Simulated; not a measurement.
# CaF2, one cell by several methods

```yaml
crystal:
  lattice:
    - [0.00000, 2.73125, 2.67663]
    - [2.73125, 0.00000, 2.67663]
    - [2.73125, 2.73125, 0.00000]
  atoms:
    - { symbol: Ca, position: [0.00000, 0.00000, 0.00000] }
    - { symbol: F, position: [0.25000, 0.25000, 0.25000] }
    - { symbol: F, position: [0.75000, 0.75000, 0.75000] }
```

Atom numbers follow the list: Ca1, F2, F3.

The cell is COD entry 5000222, as deposited and not checked against the literature; nothing was relaxed. The listed cell was then made from it by scaling, straining or moving an atom.

All numbers are computed: DFT, PBE, PAW with the program's default frozen-core files, scalar-relativistic; DFT, PBE, all-electron PAW with datasets made for the crystal, scalar-relativistic; DFT, PBE, all-electron LAPW, scalar-relativistic.

For PAW: a Γ-centred 8×8×8 k mesh, Fermi–Dirac smearing of 0.02 eV, cutoff 420 eV, no spin polarisation. The crystal-made all-electron datasets (AE datasets) take a cutoff of 320 eV at this cell. LAPW targets a basis error of 1 meV/atom. The runs share mesh, smearing and spin set-up. Plane-wave (PAW) pressures include the program's estimate of the Pulay term.

Stress and pressure are positive in compression.

```json
{"quantity": "pressure (GPa)", "PAW": "4.02", "AE datasets": "3.99", "LAPW": "3.99"}
{"quantity": "stress xx (GPa)", "PAW": "3.21", "AE datasets": "3.18", "LAPW": "3.18"}
{"quantity": "stress zz (GPa)", "PAW": "5.64", "AE datasets": "5.61", "LAPW": "5.61"}
{"quantity": "band gap (eV)", "PAW": "7.332", "AE datasets": "7.324", "LAPW": "7.325"}
{"quantity": "field gradient Vzz at Ca1 (10²¹ V/m²)", "PAW": "0.31", "AE datasets": "0.31", "LAPW": "–"}
{"quantity": "field gradient Vzz at F2 (10²¹ V/m²)", "PAW": "-0.46", "AE datasets": "-0.46", "LAPW": "–"}
```

PAW's pressure differs from the LAPW value by +0.03 GPa.

Timing: 3 timed runs behind this (inputs of 3 atoms) took 3.5 to 15 s of wall time each, on one thread of Arm Neoverse V1. Launch command: `dft run input.yaml --threads 1 --pin off --max-ram 4096MiB --backend cpu --events-out ev --progress --plain --runs-dir out`. The hosts were shared, and the program was a development build.
